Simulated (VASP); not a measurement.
# MgS (F-43m) in VASP: further runs, part 2 of 2

VASP 6.6.1. The steps go on from the part before.

**5. Single point, LDA**

INCAR

```
  ADDGRID = False
  ALGO = Normal
  EDIFF = 1E-6
  ENCUT = 700
  GGA = CA
  ISIF = 2
  ISMEAR = 0
  LASPH = True
  LCHARG = False
  LREAL = False
  LWAVE = False
  NELM = 100
  PREC = Accurate
  SIGMA = 0.05
```

KPOINTS

```
k-points
0
Gamma
  3 3 3
```

POSCAR

```
MgS
1.0
    0.0000000000      2.8331200468      2.8331200468
    2.8331200468      0.0000000000      2.8331200468
    2.8331200468      2.8331200468      0.0000000000
S Mg
1 1
Direct
    0.2500000000      0.2500000000      0.2500000000
    0.0000000000      0.0000000000      0.0000000000
```

Potentials or basis: VASP PAW LDA potentials, release 64 (S, Mg).

Run with:

```console
$ cat potpaw_LDA.64/S/POTCAR potpaw_LDA.64/Mg/POTCAR > POTCAR
$ mpirun -np 1 vasp_std > vasp.out
```

OUTCAR:

```text
EDIFF = 1E-6
   ENCUT = 700
   GGA = CA
   ISIF = 2
   ISMEAR = 0
   LASPH = True
   LREAL = False
   NELM = 100
   PREC = Accurate

 Found      4 irreducible k-points:

 Following reciprocal coordinates:
            Coordinates               Weight
  0.000000  0.000000  0.000000      1.000000
  0.333333  0.000000  0.000000      8.000000
  0.333333  0.333333  0.000000      6.000000
 -0.333333  0.333333  0.000000     12.000000
   k-points           NKPTS =      4   k-points in BZ     NKDIM =      4   number of bands    NBANDS=      8
   number of dos      NEDOS =    301   number of ions     NIONS =      2
   total plane-waves  NPLWV =  46656
   dimension x,y,z NGX =    36 NGY =   36 NGZ =   36
   dimension x,y,z NGXF=    72 NGYF=   72 NGZF=   72
   ions per type =               1   1
   NGX,Y,Z   is equivalent  to a cutoff of  14.94, 14.94, 14.94 a.u.
   NGXF,Y,Z  is equivalent  to a cutoff of  29.87, 29.87, 29.87 a.u.
 SYSTEM =  unknown system
   PREC   = accura    normal or accurate (medium, high low for compatibility)
   ISTART =      0    job   : 0-new  1-cont  2-samecut
   ICHARG =      2    charge: 1-file 2-atom 10-const
   ISPIN  =      1    spin polarized calculation?
   LNONCOLLINEAR =      F non collinear calculations
   LSORBIT =      F    spin-orbit coupling
   LASPH  =      T    aspherical Exc in radial PAW
   ENCUT  =  700.0 eV  51.45 Ry    7.17 a.u.   8.64  8.64  8.64*2*pi/ulx,y,z
   NELM   =    100;   NELMIN=  2; NELMDL= -5     # of ELM steps
   EDIFF  = 0.1E-05   stopping-criterion for ELM
   LREAL  =      F    real-space projection
   EDIFFG = 0.1E-04   stopping-criterion for IOM
   NSW    =      0    number of steps for IOM
   IBRION =     -1    ionic relax: 0-MD 1-quasi-New 2-CG
   NFREE  =      0    steps in history (QN), initial steepest desc. (CG)
   ISIF   =      2    stress and relaxation
   ISYM   =      2    0-nonsym 1-usesym 2-fastsym
   POTIM  = 0.5000    time-step for ionic-motion
   TEBEG  =    0.0;   TEEND  =   0.0 temperature during run
   PSTRESS=    0.0 pullay stress
   NELECT =       8.0000    total number of electrons
   NUPDOWN=      -1.0000    fix difference up-down
   EMIN   =  10.00;   EMAX   =-10.00  energy-range for DOS
   EFERMI =   0.00;   METHOD = LEGACY
   ISMEAR =     0;   SIGMA  =   0.05  broadening in eV -4-tet -1-fermi 0-gaus
   EFERMI_NEDOS =   21; number of points for ismear=-14 and -15
   IALGO  =     38    algorithm
   IMIX   =      4    mixing-type and parameters
     AMIX     =   0.40;   BMIX     =  1.00
     AMIX_MAG =   1.60;   BMIX_MAG =  1.00
  volume/ion in A,a.u.               =      22.74       153.46
  Fermi-wavevector in a.u.,A,eV,Ry     =   0.917269  1.733386 11.447692  0.841382
  Thomas-Fermi vector in A             =   2.042218
   LORBIT       =      0    0 simple, 1 ext, 2 COOP (PROOUT), +10 PAW based schemes
   GGA     = CA    functional components
   LHFCALC =     F    Hartree Fock is set to
   AEXX    =    0.0000 exact exchange contribution
   IVDW    =     0    specifies the selected vdW correction
   LEPSILON=     F    determine dielectric tensor
   LRPA    =     F    only Hartree local field effects (RPA)
 non-spin polarized calculation
 Gauss-broadening in eV      SIGMA  =   0.05
  energy-cutoff  :      700.00
  volume of cell :       45.48
 maximum number of plane-waves:      1932
 NGX is ok and might be reduce to    36
   NGX = 17   NGY = 17   NGZ = 17

 number of electron       8.0000000 magnetization

 Free energy of the ion-electron system (eV)
  ---------------------------------------------------
  ext. energy  EPLUGINS =         0.00000000
  ---------------------------------------------------
  free energy    TOTEN  =        -9.27728773 eV

  energy without entropy =       -9.27728773  energy(sigma->0) =       -9.27728773

 E-fermi :   1.2289     XC(G=0):  -8.7381

 val. band max:        0.9395270291   @ k =   0.0000   0.0000   0.0000
 cond. band min:       4.0859511266   @ k =   0.0000   0.0000   0.0000
 fundamental gap:      3.1464240975
 Fermi energy:         1.2288831773

 k-point     1 :       0.0000    0.0000    0.0000
  band No.  band energies     occupation
      1     -10.2886      2.00000
      2       0.9395      2.00000
      3       0.9395      2.00000
      4       0.9395      2.00000
      5       4.0860      0.00000
      6       8.6561      0.00000
      7       8.6561      0.00000
      8       8.6561      0.00000

 k-point     2 :       0.3333    0.0000    0.0000
  band No.  band energies     occupation
      1      -9.7835      2.00000
      2      -1.6685      2.00000
      3       0.6795      2.00000
      4       0.6795      2.00000
      5       5.7886      0.00000
      6       8.6382      0.00000
      7       8.6382      0.00000
      8       8.8548      0.00000

 k-point     3 :       0.3333    0.3333    0.0000
  band No.  band energies     occupation
      1      -9.6188      2.00000
      2      -1.4527      2.00000
      3       0.1025      2.00000
      4       0.1025      2.00000
      5       5.3168      0.00000
      6       6.7457      0.00000
      7       9.9629      0.00000
      8      11.1634      0.00000

 k-point     4 :      -0.3333    0.3333    0.0000
  band No.  band energies     occupation
      1      -9.4093      2.00000
      2      -1.5485      2.00000
      3      -1.1153      2.00000
      4       0.2534      2.00000
      5       5.9865      0.00000
      6       8.1061      0.00000
      7       9.6363      0.00000
      8      10.2307      0.00000

------------------------ aborting loop because EDIFF is reached ----------------------------------------

  FORCE on cell =-STRESS in cart. coord.  units (eV):
  Direction    XX          YY          ZZ          XY          YZ          ZX
  --------------------------------------------------------------------------------------
  -------------------------------------------------------------------------------------
  Total       -0.5663610     -0.5663610     -0.5663610      0.0000000      0.0000000     -0.0000000
  in kB      -19.9516583    -19.9516583    -19.9516583      0.0000000      0.0000000     -0.0000000
  external PRESSURE =     -19.9516583 kB  Pullay stress =       0.0000000 kB

 VOLUME and BASIS-vectors are now :
 -----------------------------------------------------------------------------
  energy-cutoff  :      700.00
  volume of cell :       45.48
      direct lattice vectors                 reciprocal lattice vectors
     0.000000000  2.833120047  2.833120047    -0.176483874  0.176483874  0.176483874
     2.833120047  0.000000000  2.833120047     0.176483874 -0.176483874  0.176483874
     2.833120047  2.833120047  0.000000000     0.176483874  0.176483874 -0.176483874

 POSITION                                       TOTAL-FORCE (eV/Angst)
 -----------------------------------------------------------------------------------
      1.41656      1.41656      1.41656         0.000000      0.000000      0.000000
      0.00000      0.00000      0.00000        -0.000000     -0.000000     -0.000000
 -----------------------------------------------------------------------------------
    total drift:                               -0.000000     -0.000000      0.000000

  FREE ENERGIE OF THE ION-ELECTRON SYSTEM (eV)
  ---------------------------------------------------
  free  energy   TOTEN  =        -9.2772877307 eV

  energy  without entropy=       -9.2772877307  energy(sigma->0) =       -9.27728773
```

OSZICAR:

```text
N       E                     dE             d eps       ncg     rms          rms(c)
DAV:   1     0.322905611888E+02    0.32291E+02   -0.44407E+03    64   0.103E+03
DAV:   2    -0.831164017797E+01   -0.40602E+02   -0.40602E+02    96   0.115E+02
DAV:   3    -0.987601903485E+01   -0.15644E+01   -0.15644E+01    80   0.320E+01
DAV:   4    -0.988246180999E+01   -0.64428E-02   -0.64428E-02   104   0.237E+00
DAV:   5    -0.988246662528E+01   -0.48153E-05   -0.48153E-05    72   0.598E-02    0.402E+00
DAV:   6    -0.934172039150E+01    0.54075E+00   -0.15365E+00    64   0.580E+00    0.311E+00
DAV:   7    -0.928222339991E+01    0.59497E-01   -0.26759E-01    72   0.251E+00    0.221E+00
DAV:   8    -0.927764304816E+01    0.45804E-02   -0.10593E-02    64   0.864E-01    0.892E-01
DAV:   9    -0.927724304486E+01    0.40000E-03   -0.99854E-04    64   0.212E-01    0.346E-01
DAV:  10    -0.927728417403E+01   -0.41129E-04   -0.52885E-05    80   0.471E-02    0.931E-02
DAV:  11    -0.927728776463E+01   -0.35906E-05   -0.18311E-05    72   0.245E-02    0.422E-02
DAV:  12    -0.927728773075E+01    0.33879E-07   -0.70692E-07    40   0.510E-03
   1 F= -.92772877E+01 E0= -.92772877E+01  d E =-.893879E-17
```

It used 3 s of CPU time on 1 thread of Intel(R) Xeon(R) Platinum 8559C (Emerald Rapids), with other jobs on the host, which was overloaded at the time.

The run converged, but some of its settings lie outside the range that counts as converged, so its numbers aren't taken as properties of the crystal.

Results:

- Free energy: -9.2773 eV
- Pressure: -2.0 GPa
- Band gap on the k mesh: 3.15 eV, direct

Caveat: the k mesh is coarse (spacing up to 0.64 Å⁻¹), so the values aren't converged.

**6. Single point, LDA**

INCAR is that of step 5.

KPOINTS is that of step 5.

POSCAR

```
MgS
1.0
    0.0000000000      2.8331200468      2.8331200468
    2.8331200468      0.0000000000      2.8331200468
    2.8331200468      2.8331200468      0.0000000000
S Mg
1 1
Direct
    0.2346630000      0.2748010000      0.2357280000
   -0.0216520000      0.0237760000     -0.0317750000
```

Potentials or basis: VASP PAW LDA potentials, release 64 (S, Mg).

Run with:

```console
$ cat potpaw_LDA.64/S/POTCAR potpaw_LDA.64/Mg/POTCAR > POTCAR
$ mpirun -np 1 vasp_std > vasp.out
```

OUTCAR:

```text
EDIFF = 1E-6
   ENCUT = 700
   GGA = CA
   ISIF = 2
   ISMEAR = 0
   LASPH = True
   LREAL = False
   NELM = 100
   PREC = Accurate

 Found     14 irreducible k-points:

 Following reciprocal coordinates:
            Coordinates               Weight
  0.000000  0.000000  0.000000      1.000000
  0.333333  0.000000  0.000000      2.000000
  0.000000  0.333333  0.000000      2.000000
  0.000000  0.000000  0.333333      2.000000
  0.333333  0.333333  0.333333      2.000000
[... 143 lines left out ...]

------------------------ aborting loop because EDIFF is reached ----------------------------------------

  FORCE on cell =-STRESS in cart. coord.  units (eV):
  Direction    XX          YY          ZZ          XY          YZ          ZX
  --------------------------------------------------------------------------------------
  -------------------------------------------------------------------------------------
  Total       -0.5176237     -0.5336158     -0.4966069     -0.0566853     -0.2590513     -0.3429394
  in kB      -18.2347512    -18.7981182    -17.4943730     -1.9968994     -9.1258096    -12.0810035
  external PRESSURE =     -18.1757474 kB  Pullay stress =       0.0000000 kB

 VOLUME and BASIS-vectors are now :
 -----------------------------------------------------------------------------
  energy-cutoff  :      700.00
  volume of cell :       45.48
      direct lattice vectors                 reciprocal lattice vectors
     0.000000000  2.833120047  2.833120047    -0.176483874  0.176483874  0.176483874
     2.833120047  0.000000000  2.833120047     0.176483874 -0.176483874  0.176483874
     2.833120047  2.833120047  0.000000000     0.176483874  0.176483874 -0.176483874

 POSITION                                       TOTAL-FORCE (eV/Angst)
 -----------------------------------------------------------------------------------
      1.44639      1.33267      1.44337        -0.255916     -0.339983     -0.046504
      2.81046      5.51487      2.83914         0.255916      0.339983      0.046504
 -----------------------------------------------------------------------------------
    total drift:                                0.000050      0.000074     -0.000007

  FREE ENERGIE OF THE ION-ELECTRON SYSTEM (eV)
  ---------------------------------------------------
  free  energy   TOTEN  =        -9.2580271823 eV

  energy  without entropy=       -9.2580271823  energy(sigma->0) =       -9.25802718
```

OSZICAR:

```text
N       E                     dE             d eps       ncg     rms          rms(c)
DAV:   1     0.285650485183E+02    0.28565E+02   -0.39970E+03   224   0.100E+03
DAV:   2    -0.813181971141E+01   -0.36697E+02   -0.35912E+02   280   0.110E+02
DAV:   3    -0.985808555442E+01   -0.17263E+01   -0.17263E+01   280   0.336E+01
DAV:   4    -0.986756750783E+01   -0.94820E-02   -0.94820E-02   336   0.284E+00
DAV:   5    -0.986757904404E+01   -0.11536E-04   -0.11536E-04   296   0.994E-02    0.402E+00
DAV:   6    -0.932292998899E+01    0.54465E+00   -0.15461E+00   224   0.582E+00    0.311E+00
DAV:   7    -0.926302840497E+01    0.59902E-01   -0.27099E-01   272   0.253E+00    0.223E+00
DAV:   8    -0.925843173486E+01    0.45967E-02   -0.11189E-02   240   0.892E-01    0.932E-01
DAV:   9    -0.925798385760E+01    0.44788E-03   -0.11002E-03   304   0.221E-01    0.351E-01
DAV:  10    -0.925802395528E+01   -0.40098E-04   -0.59157E-05   256   0.494E-02    0.849E-02
DAV:  11    -0.925802722547E+01   -0.32702E-05   -0.15606E-05   360   0.233E-02    0.363E-02
DAV:  12    -0.925802718226E+01    0.43211E-07   -0.58878E-07   184   0.480E-03
   1 F= -.92580272E+01 E0= -.92580272E+01  d E =-.100273E-13
```

It used 8.3 s of CPU time on 1 thread of Intel(R) Xeon(R) Platinum 8559C (Emerald Rapids) (shared host), which was overloaded at the time.

These settings aren't checked as converged: the numbers below hold their error.

Results:

* Free energy: -9.2580 eV
* Pressure: -1.8 GPa
* Largest force: 0.428 eV/Å
* Band gap on the k mesh: 3.02 eV, direct

Caveat: the k mesh is coarse (spacing up to 0.64 Å⁻¹), so the values aren't converged.

**7. The reference run**

An earlier run on the cell as given: functional PBEsol; potentials or basis VASP PAW PBE potentials, release 64 (S, Mg); cutoff 520 eV; k mesh 8 × 8 × 8; occupations fermi-dirac, width 0.05 eV; no spin polarisation.

* Pressure: -0.5 GPa
* Band gap on the k mesh: 3.29 eV, direct
